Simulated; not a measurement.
A series in volume scale on GaN

Free energy against uniform scaling of the volume at fixed shape and fractions; periodic cell, basis, potentials, k mesh and filling as listed. The results are calculated, by an electronic-structure code.

The cell before it is scaled or strained (space group Fm-3m, No. 225):
```
CELL_PARAMETERS angstrom
0.00000 2.13520 2.13520
2.13520 0.00000 2.13520
2.13520 2.13520 0.00000
ATOMIC_POSITIONS crystal
Ga 0.00000 0.00000 0.00000
N 0.50000 0.50000 0.50000
```

Settings of every row: functional r2SCAN; dispersion none; potentials PAW; wave cutoff 600 eV; density cutoff 2400 eV; k mesh 8x8x8; k shift 0x0x0; occupations fixed; smearing width 0 eV; spin none; SCF threshold exponent -9.

Limits: the cell comes from a prototype or a list of computed structures and needn't be the stable phase.

| row | volume scale | V (Å³/atom) | energy above lowest point (meV/atom) |
| --- | --- | --- | --- |
| 1 | 0.9 | 8.761 | 33.2 |
| 2 | 0.925 | 9.004 | 10.7 |
| 3 | 0.95 | 9.248 | 0.2 |
| 4 | 0.975 | 9.491 | 0 |
| 5 | 1 | 9.735 | ? |
| 6 | 1.025 | 9.978 | 25.4 |
| 7 | 1.05 | 10.221 | 48.8 |
| 8 | 1.075 | 10.465 | 77.9 |
| 9 | 1.1 | 10.708 | 112.1 |

Question: what energy above lowest point should row 5 give?

Worked fit of energy above lowest point. Take u = (V_r/V)^(2/3) − 1 with V_r = 9.7345 Å³ an atom, which is twice the finite (Eulerian) strain; such expansions in the strain, on which the Birch-Murnaghan equation of state is built, carry the rest volume and the bulk modulus. The shown rows have u = 0.07277, 0.05338, 0.03477, 0.01703, -0.01634, -0.03199, -0.04709, -0.06157. Least squares give energy above lowest point = 8.84 − 773.5 × u + 14929 × u² + 4129 × u³ meV/atom; a parabola predicts inner rows, each left out in turn, worse (root mean square 0.32 against 0.069 meV/atom). The rows lie off it by 0.0, 0.0, 0.0, 0.0, 0.0, 0.1, 0.0, 0.0. Its lowest point lies at u = 0.0256, or V = 9.372 Å³ an atom, and the curvature there gives the bulk modulus at fixed shape and fractions, B = (4/9)(1 + u)² E″(u)/V = 244 GPa. The withheld row has u = -3e-05, so the fit gives 8.84 − 773.5 × (-3e-05) + 14929 × (-3e-05)² + 4129 × (-3e-05)³ = 8.9 meV/atom.

The calculation gave 8.8 meV/atom. The fit lies 0.1 meV/atom (1.1 % of the value, 0.089 % of the column's range) above it, one unit of the last digit.

Time and hardware: 9 timed runs behind this (inputs of 2 atoms) needed 1 to 1.4 s of wall time each (median 1.2 s), on one thread of AMD EPYC 7R32 (Zen 2). The hosts were shared with other jobs. The program was a development build.
